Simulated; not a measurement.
# ZrIr: energy less free atoms and pressure against volume per atom

All results are calculated. Periodic Kohn-Sham DFT of a crystal at fixed atoms; pressure and stress are positive in compression; the energy is the free energy less that of spherical unpolarised free atoms; site moments are those in the method's own spheres, positive along +z.

Cell of the first row (space group Pm-3m, No. 221):
```
cell vectors (Å)
   3.2725     0.0000     0.0000
   0.0000     3.2725     0.0000
   0.0000     0.0000     3.2725
atoms (fractions of the cell vectors)
Zr  0.50000  0.50000  0.50000
Ir  0.00000  0.00000  0.00000
```

Settings of every row: method all-electron LAPW; functional PBEsol; relativity scalar; k mesh 12x12x12; filling fermi-dirac; smearing width 0.05 eV; basis error target 1 meV/atom; nucleus gaussian.

Atom start moment: 0 on all atoms.

Limits: no spin-orbit coupling on heavy atoms; the cell comes from a prototype or a list of computed structures and needn't be the stable phase.

| row | volume per atom (Å³) | energy less free atoms (eV/atom) | pressure (GPa) |
| --- | --- | --- | --- |
| 1 | 17.523 | -9.7815 | -1.003 |
| 2 | 17.888 | -9.7745 | -4.996 |
| 3 | 18.253 | ? | ? |
| 4 | 18.618 | -9.7358 | -11.759 |
| 5 | 18.983 | -9.7057 | -14.61 |

Question: what energy less free atoms and pressure should row 3 give?

Worked fit of energy less free atoms. Take u = (V_r/V)^(2/3) − 1 with V_r = 18.253 Å³ an atom, which is twice the finite (Eulerian) strain; such expansions in the strain, on which the Birch-Murnaghan equation of state is built, carry the rest volume and the bulk modulus. The shown rows have u = 0.02758, 0.01356, -0.01311, -0.0258. Least squares give energy less free atoms = −9.75898 − 1.4616 × u + 23.39 × u² eV/atom; a straight line predicts inner rows, each left out in turn, worse (root mean square 0.0096 against 1.4e-06 eV/atom). All shown rows lie on it to the printed digit. The withheld row has u = 0, so the fit gives −9.75898 − 1.4616 × (0) + 23.39 × (0)² = -9.7590 eV/atom.

The calculation gave -9.759 eV/atom. The fit meets it to the printed digit.

Worked fit of pressure. Take u = (V_r/V)^(2/3) − 1 with V_r = 18.253 Å³ an atom, which is twice the finite (Eulerian) strain; such expansions in the strain, on which the Birch-Murnaghan equation of state is built, carry the rest volume and the bulk modulus. The shown rows have u = 0.02758, 0.01356, -0.01311, -0.0258. Least squares give pressure = −8.5685 + 253.504 × u + 752.2 × u² GPa; a straight line predicts inner rows, each left out in turn, worse (root mean square 0.31 against 0.0088 GPa). The rows lie off it by 0.002, -0.003, 0.004, -0.002. The withheld row has u = 0, so the fit gives −8.5685 + 253.504 × (0) + 752.2 × (0)² = -8.569 GPa.

The calculation gave -8.567 GPa. The fit lies 0.002 GPa (0.015 % of the column's range) below it; its largest miss of a shown row is 0.004 GPa.

Timing: 5 timed runs behind this (inputs of 2 atoms) took 17 to 24 s of wall time each (median 19 s), on one thread (processor not recorded). The program was a development build.
